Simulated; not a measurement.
## Spin-resolved density of states of GdSe (Fm-3m)

The source of the geometry is a structure as deposited in COD; atoms and cell stay fixed.

Settings: PBE, 10×10×10 k mesh, Fermi–Dirac smearing of 0.03 eV. LAPW is all-electron LAPW. Site moments are integrated in spheres about the atoms. DFT+U (Dudarev's form): U = 6.0 eV on Gd f.

The input and its command:

```yaml
crystal:
  lattice:
    - [0.0, 2.8855, 2.8855]
    - [2.8855, 0.0, 2.8855]
    - [2.8855, 2.8855, 0.0]
  atoms:
    - { symbol: Gd, position: [0.0, 0.0, 0.0], spin: 7.0 }
    - { symbol: Se, position: [0.5, 0.5, 0.5] }
magnetization:
  spin_polarized: true
kpoints:
  mp_grid: { grid: [10, 10, 10] }
scf:
  occupations: { method: fermi_dirac, width: 0.03 }
hamiltonian:
  xc: pbe
  pseudopotentials: { kind: all_electron, lapw: { basis_error: 0.001 } }
  hubbard: { sites: [{ species: Gd, l: f, u_eff: 6 }] }
output:
  forces: true
  stress: true
  eigenvalues: true
  hubbard: { sites: [{ species: Gd, l: f }] }
  populations: true
  dos: { projected: true, de: 0.1, e_range: [-10, 8] }
```

Command: `dft run input.yaml --threads 1 --pin off --max-ram 3072MiB --backend cpu --events-out ev --progress --plain --runs-dir out`

Give the density of states by spin, smoothed by a Gaussian of 0.15 eV.


| E − E_F (eV) | majority (states/eV/cell) | minority (states/eV/cell) |
| --- | --- | --- |
| -7.00 | 0.02 | 0.00 |
| -6.75 | 0.14 | 0.03 |
| -6.50 | 0.33 | 0.17 |
| -6.25 | 0.62 | 0.40 |
| -6.00 | 0.84 | 0.71 |
| -5.75 | 0.81 | 0.86 |
| -5.50 | 0.60 | 0.76 |
| -5.25 | 0.58 | 0.55 |
| -5.00 | 1.70 | 0.80 |
| -4.75 | 2.17 | 2.26 |
| -4.50 | 1.48 | 2.15 |
| -4.25 | 1.07 | 1.41 |
| -4.00 | 0.80 | 1.02 |
| -3.75 | 0.49 | 0.59 |
| -3.50 | 0.22 | 0.23 |
| -3.25 | 0.10 | 0.07 |
| -3.00 | 0.03 | 0.01 |
| -2.75 | 0.00 | 0.00 |
| -2.50 | 0.01 | 0.00 |
| -2.25 | 0.03 | 0.00 |
| -2.00 | 0.08 | 0.00 |
| -1.75 | 0.13 | 0.04 |
| -1.50 | 0.17 | 0.09 |
| -1.25 | 0.22 | 0.14 |
| -1.00 | 0.28 | 0.19 |
| -0.75 | 0.35 | 0.24 |
| -0.50 | 0.43 | 0.29 |
| -0.25 | 0.50 | 0.36 |
| 0.00 | 0.57 | 0.47 |
| 0.25 | 0.63 | 0.55 |
| 0.50 | 0.67 | 0.61 |
| 0.75 | 0.74 | 0.66 |
| 1.00 | 0.82 | 0.68 |
| 1.25 | 0.99 | 0.78 |
| 1.50 | 1.21 | 1.29 |
| 1.75 | 1.44 | 3.05 |
| 2.00 | 1.69 | 9.53 |
| 2.25 | 1.72 | 10.83 |
| 2.50 | 1.39 | 4.42 |
| 2.75 | 1.51 | 2.43 |
| 3.00 | 1.57 | 2.16 |
| 3.25 | 1.00 | 1.95 |
| 3.50 | 0.76 | 1.47 |
| 3.75 | 0.67 | 1.57 |
| 4.00 | 0.55 | 1.73 |
| 4.25 | 0.45 | 1.12 |
| 4.50 | 0.37 | 0.78 |
Site moments (μB): Gd1 7.16, Se2 -0.03. Cell moment 7.24 μB.

Löwdin populations of d and f shells (filled inner shells left out):

| shell | up | down |
| --- | --- | --- |
| Gd1 5d | 1.34 | 1.04 |
| Gd1 4f | 7.00 | 0.03 |

Further occupied bands lie below the window, the nearest with its top at -9.0 eV.

Spin–orbit coupling is left out although heavy atoms are present. With open f shells a run can end in a state that isn't the lowest. These are results for the start and cell typed. The real compound can order otherwise, in a larger cell, or not at all, since semilocal functionals at zero temperature often overstate magnetism.

Timing: the run behind this (2 atoms in its input) took 39 s (wall time) on one thread of Arm Neoverse V2, with a peak memory of 0.55 GiB. The host was shared with other jobs. The program was a development build.
